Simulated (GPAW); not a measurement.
Crystal: NbIr.

```xyz
2
Lattice="2.8503 0.0000 0.0000 0.0000 2.8503 0.0000 0.0000 0.0000 3.8610" Properties=species:S:1:pos:R:3 pbc="T T T"
Ir    0.0000    0.0000    0.0000
Nb    1.4252    1.4252    1.9305
```

| Quantity | Value |
| --- | --- |
| Program | GPAW 26.7.0 |
| Task | relaxation of cell and atoms |
| Functional | PW91 |
| Potentials or basis | PAW data sets generated in the run's folder for this functional |
| Cutoff | 600 eV |
| Basis | pw |
| k mesh | 7 × 7 × 5 |
| Occupations | fermi-dirac, width 0.05 eV |
| Spin | no spin polarisation |

At the start: pressure 5.8 GPa; volume 15.68 Å³/atom.

Question: Where does the relaxation end?

Answer: Over 6 steps the energy falls by 10.3 meV/atom and the volume is 16.05 Å³/atom (+2.4 %); space group P4/mmm (No. 123, to 0.05 Å).

Step by step:
```
step  energy change (eV)  largest force (eV/Å)  pressure (GPa)  volume (Å³)
   1              0.0000                0.0000            5.82        31.37
   2             -0.0116                0.0000            2.49        31.75
   3             -0.0165                0.0000           -0.30        32.10
   4             -0.0177                0.0000           -0.61        32.14
   5             -0.0205                0.0000           -0.65        32.16
   6             -0.0207                0.0000           -0.23        32.11
```

Final structure:
```
Ir Nb
1.0
     2.89219    0.00000    0.00000
     0.00000    2.89219    0.00000
     0.00000    0.00000    3.83829
Ir Nb
1 1
Direct
  0.00000 0.00000 0.00000
  0.50000 0.50000 0.50000
```

Caveat: the real-space grid changes only in steps as the cell moves.

Run time: the PW91 cell relaxation behind this (2 atoms in its input) took 2.3 min (wall time) on one thread of Arm Neoverse V1. The host was shared, so the time is rough.
